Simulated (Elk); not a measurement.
## Cl in Elk: the effect of functional

The system is Cl.

```xyz
4
Lattice="3.1450 -2.2500 0.0000 3.1450 2.2500 0.0000 0.0000 0.0000 8.2100" Properties=species:S:1:pos:R:3 pbc="T T T"
Cl    3.1450    0.5850    3.2840
Cl    3.1450    1.6650    7.3890
Cl    3.1450   -0.5850    4.9260
Cl    3.1450   -1.6650    0.8210
```

Alike in all runs:

| Item | Value |
| --- | --- |
| Program | Elk 11.2.3 (patched build) |
| Task | band structure |
| Potentials or basis | APW+lo |
| rgkmax | 8 |
| k mesh | 7 × 7 × 4 |
| Occupations | fermi-dirac, width 0.05 eV |
| Spin | no spin polarisation |

One run gave: gap on the mesh 3.88 eV. Which functional did it use?
A. LDA
B. PBEsol
C. TB-mBJ
D. PBE

C.

```tsv
functional	gap on the mesh (eV)
PBEsol	2.42
LDA	2.32
PBE	2.48
TB-mBJ	3.88
```

Caveats: some core charge leaks from the spheres; this is a model potential without an energy functional, so only levels have meaning (some runs).

Cost: 4 timed runs behind this (inputs of 4 atoms) took 3.6 to 7 min of wall time each, on 8 threads of Intel Xeon at 2.5 GHz (Skylake/Cascade Lake). The hosts were shared, so the times are rough.
